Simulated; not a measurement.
# Sb on a Ti site in TiO2, calculated

All numbers are calculated (PBEsol, collinear spin where a state has unpaired electrons to hold, no spin-orbit coupling; PAW set soft_2, 420 eV, k-mesh 2×2×2 shifted by half a step), not measured.

The relaxed host crystal (Kohn–Sham gap 2.11 eV over the whole zone):

```
Ti O
1.0
    -1.88440    1.88440    4.77915
     1.88440   -1.88440    4.77915
     1.88440    1.88440   -4.77915
Ti O
2 4
Direct
  0.00000 0.00000 0.00000
  0.75000 0.25000 0.50000
  0.95743 0.45743 0.50000
  0.20743 0.20743 0.00000
  0.54257 0.04257 0.50000
  0.79257 0.79257 0.00000
```

Supercell of 30 atoms, rows of the matrix [[0,-2,-1],[-1,0,-2],[2,1,2]] times the cell vectors; Sb on a Ti site at (0.000, 0.000, 0.000) in fractions of the cell above. Atoms are relaxed at the host's cell; charged cells sit in a uniform background.

Distances from the Sb atom (Å), by shell of the perfect crystal:

| shell | perfect crystal | charge +1 | charge 0 |
| --- | --- | --- | --- |
| 6 O | 1.95 (1.93 to 1.98) | 1.97 (1.96 to 1.99) | 1.98 (1.96 to 2.00) |

```csv
charge,moment of the cell (μB),moment on Sb (μB),gap of the cell on the mesh (eV),carriers
+1,0.00,0.00,2.54,none in the bands
0,0.50,0.02,0.00,in a band of the host or near its edge
```

On this mesh the host's own supercell has a gap of 2.33 eV.

At charge 0 a carrier lies in a band of the host or at its edge (levels aligned by the semicore states), so it isn't shown to be bound to the defect (semilocal functionals spread carriers too far and can miss a bound one), and no level is taken from that state.

Q: Which charge does the defect take as the Fermi level crosses the gap?

A: No transition between neighbouring charges can be given. At the conduction band bottom the charges +1 and 0 tie once band filling is counted. Lowest charge for a Fermi level at the valence band top: +1, at mid gap: +1 (among the charges +1, 0). With the Fermi level at the valence band top the state +1 costs 3.43 eV, and 4.49 eV with the Fermi level at mid gap, which lies 1.06 eV above the valence band top; atoms are taken from and to the elements' standard states.

No formation energy is given for the neutral state, since the neutral cell holds a carrier in a band.

Relaxed cell at charge +1:

```
TiO2 Sb_Ti charge 1
1.0
    -5.6532    1.8844   -4.7792
    -1.8844   -5.6532    4.7792
     1.8844    5.6532    4.7792
Sb Ti O
1 9 20
Direct
  0.4000 0.6000 0.8000
  0.0027 0.0051 0.0009
  0.7973 0.1982 0.6024
  0.6043 0.3991 0.2018
  0.1957 0.7976 0.3949
  0.7092 0.5500 0.6482
  0.2982 0.9592 0.8500
  0.0908 0.1390 0.4408
  0.9000 0.3500 0.0500
  0.5018 0.7518 0.2610
  0.7057 0.7589 0.8589
  0.3007 0.1576 0.0594
  0.0943 0.3532 0.6532
  0.9000 0.5575 0.2575
  0.4993 0.9587 0.4569
  0.6019 0.6084 0.4067
  0.1981 0.0048 0.6065
  0.9958 0.2046 0.2051
  0.8042 0.4092 0.8088
  0.4000 0.8077 0.0077
  0.6982 0.3406 0.4413
  0.3000 0.7468 0.6411
  0.1018 0.9431 0.2424
  0.9000 0.1425 0.8425
  0.5000 0.5411 0.0468
  0.4000 0.3923 0.5923
  0.9983 0.7935 0.7916
  0.8017 0.9933 0.3952
  0.5995 0.1949 0.9908
  0.2005 0.5912 0.1954
```

Caveats: semilocal functionals make gaps too small, which shifts levels too; small supercell, so energies and levels can be off by tenths of an eV; the atoms kept the symmetry of the start, so a distorted state could lie lower.

Antimony on the titanium site behaves as a donor in the states computed. With one more valence electron than titanium, it reaches the closed-shell Sb(V) configuration at charge +1, where the cell keeps an open gap. The electron added at charge 0 leaves almost no moment on Sb and lengthens the mean Sb–O distance only from 1.97 to 1.98 Å. This argues against filling a localised Sb 5s–O 2p antibonding state, and suggests that the electron enters the Ti 3d conduction states instead. The small outward relaxation from the host's 1.95 Å fits the similar ionic radii of Sb(V) and Ti(IV), so size mismatch is probably a minor part of the substitution energy.

The cost of 3.43 eV at the valence band top rises with the Fermi level, as it must for a positive donor. It is no measure of solubility in air, because titanium metal and oxygen gas can't both be in equilibrium with TiO2, and oxidising conditions lower the titanium chemical potential and favour substitution on its site.

Run times: 6 of the runs behind this took 2.9 to 65 s of wall time each (median 18 s), on 8 threads of Arm Neoverse V1. Of these: PBEsol single point (30 atoms), 2.9 s; PBEsol cell relaxation (6 atoms), 11 s; PBEsol relaxation (2 runs, 30 atoms), 25 to 56 s each; PBEsol phonon run, 65 s. Launch command: `dft run input.yaml --threads 8 --pin off --max-ram 16384MiB --backend cpu --events-out ev --progress --plain --runs-dir out`. The times give a sense of scale, and aren't a controlled comparison. The machines were shared with other jobs. The program was a development build.
